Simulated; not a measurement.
# Structures of KBH$_{4}$: which is lowest?

Plane-wave DFT with scalar-relativistic PAW potentials, cutoff 420 eV, Γ-centred meshes chosen by cell and gap, Gaussian smearing with energies taken to zero width. Every cell was relaxed (cell and atoms) in a run of its own, within the symmetry of its start. Functional: PBE+D3(BJ).

Relaxed structures (starts from databases or built by putting these elements on another compound's sites):
A. P4_2/nmc, 12 atoms in the computed cell, a = 4.641 Å, c = 6.519 Å; sites (symmetry × multiplicity) K -4m2 × 2, B -4m2 × 2, H .m. × 8; start: database
B. F-43m, 6 atoms in the computed cell, a = 6.568 Å; sites (symmetry × multiplicity) K -43m × 4, B -43m × 4, H .3m × 16; start: database

Problem. Rank them by energy. Could pressure change the order?

Solution.
```csv
structure,group,E − E(lowest) (meV/atom),V (Å³/atom),gap on mesh (eV)
A,P4_2/nmc,0.0,11.70,6.06
B,F-43m,4.4,11.80,6.12
```

A is lowest, 4 meV/atom under B. The lowest is also the densest of these, so pressure wouldn't bring one of the others in at first order. Other structures may lie lower than all of these, and vibrations aren't counted.

Of two timed runs behind this (PBE+D3(BJ) cell relaxation; inputs of 6 to 12 atoms), the shorter took 4.4 s of wall time and the longer 8.5 s, on 1 to 2 threads of AMD EPYC 7B13 (Zen 3) or Intel Xeon 6975P-C (Granite Rapids). The hosts were shared with other jobs. The program was a development build.
